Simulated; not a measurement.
**Relaxation of TaSeS**

Computed with DFT PBEsol, scalar-relativistic, plane waves, PAW. Run with 420 eV cutoff, 15×15×8 k-mesh, Gaussian smearing of 0.10 eV, no spin polarisation.

What was changed: biaxial strain in the a-b plane, c and atoms relaxed: +1.0 %.

A cell with an odd number of electrons and no spin polarisation is a metal by construction and may be lower with spin. Spin–orbit coupling is left out, which can shift energies with elements as heavy as these.

Input:

```yaml
crystal:
  lattice:
    - [3.4087760848, 0.0, 0.0]
    - [-1.7043880424, 2.9520866853, 0.0]
    - [0.0, 0.0, 6.0608175522]
  atoms:
    - { symbol: Ta, position: [0.0, 0.0, 0.010667089] }
    - { symbol: Se, position: [0.6666666667, 0.3333333333, 0.7324976624] }
    - { symbol: S, position: [0.3333333333, 0.6666666667, 0.2568352486] }
basis:
  ecutwfc: 420
kpoints:
  mp_grid: { grid: [15, 15, 8] }
hamiltonian:
  xc: pbesol
scf:
  occupations: { method: gaussian, width: 0.1 }
output:
  forces: true
  stress: true
  eigenvalues: true
relax:
  adjacent_minimum: "off"
  f_tol: 0.008
  max_steps: 40
  cell: { stress_tol: 0.05, fix: [a, b, gamma] }
```

F is the free energy. Steps run on the plane waves of an earlier cell, but the last one, and at times one on the way, on a freshly chosen basis, so a repeated geometry can differ a little in energy. The held parts of the cell keep their stress, so P needn't end at zero.

Steps:

```csv
step,F − F(1) (eV),largest force component (eV/Å),V (Å³/atom),P (GPa)
1,0.0000,0.102,20.330,-1.61
2,0.0001,0.116,20.375,-0.73
3,-0.0005,0.012,20.349,-1.20
4,-0.0005,0.003,20.363,-1.19
5,-0.0005,0.003,20.363,-1.19
```

Relaxed structure:

```yaml
crystal:
  lattice:
    - [3.40878, 0.00000, 0.00000]
    - [-1.70439, 2.95209, 0.00000]
    - [0.00000, 0.00000, 6.07054]
  atoms:
    - { symbol: Ta, position: [0.00000, 0.00000, 0.01084] }
    - { symbol: Se, position: [0.66667, 0.33333, 0.73375] }
    - { symbol: S, position: [0.33333, 0.66667, 0.25540] }
```

Symmetry: P3m1, No. 156, trigonal system. Conventional cell: a = 3.409 Å, b = 3.409 Å, c = 6.071 Å, α = 90.00°, β = 90.00°, γ = 120.00°. Around Ta (site symmetry 3m) lie 3 S at 2.47 Å and 3 Se at 2.59 Å. Se (site symmetry 3m) has 3 Ta at 2.59 Å as nearest neighbours. S (site symmetry 3m) has 3 Ta at 2.47 Å as nearest neighbours.

The run converged. The run took roughly 4 core-minutes.